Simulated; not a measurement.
## MnO: equation of state with r2SCAN

MnO:

```
CELL_PARAMETERS angstrom
2.97129 -1.71698 0.00000
2.97129 1.71698 0.00000
-1.98463 0.00000 2.81031
ATOMIC_POSITIONS crystal
Mn 0.50020 0.50020 0.50067
O 0.74980 0.74980 0.24934
```

The cell comes from a database or a generator and needn't be the stable form of this composition.

- Program: an electronic-structure code
- Task: equation of state
- Functional: r2SCAN
- Potentials or basis: all-electron LAPW, scalar-relativistic
- Basis error allowed: 0.001 eV/atom
- k mesh: 9 × 9 × 9
- Occupations: fermi-dirac, width 0.05 eV
- Spin: collinear spin, ferromagnetic start
- Starting moments: [4.0, 0.0] μB

- Equilibrium volume: 13.54 Å³/atom
- Bulk modulus at fixed shape and positions: 128 GPa
- Pressure derivative of the bulk modulus: 4.3

Energy against volume, from the lowest point:
```tsv
volume (Å³/atom)	energy (meV/atom)
13.477	0.00
13.764	1.29
14.050	7.03
14.337	16.72
14.624	29.96
14.911	46.37
15.197	65.61
```

All runs of the series together: 20 min on 2 threads of Arm Neoverse N1, on a shared host.

Caveat: the cell was scaled at fixed shape and fractional positions, which overstates the stiffness of a crystal with free parameters, most of all of layers and chains.
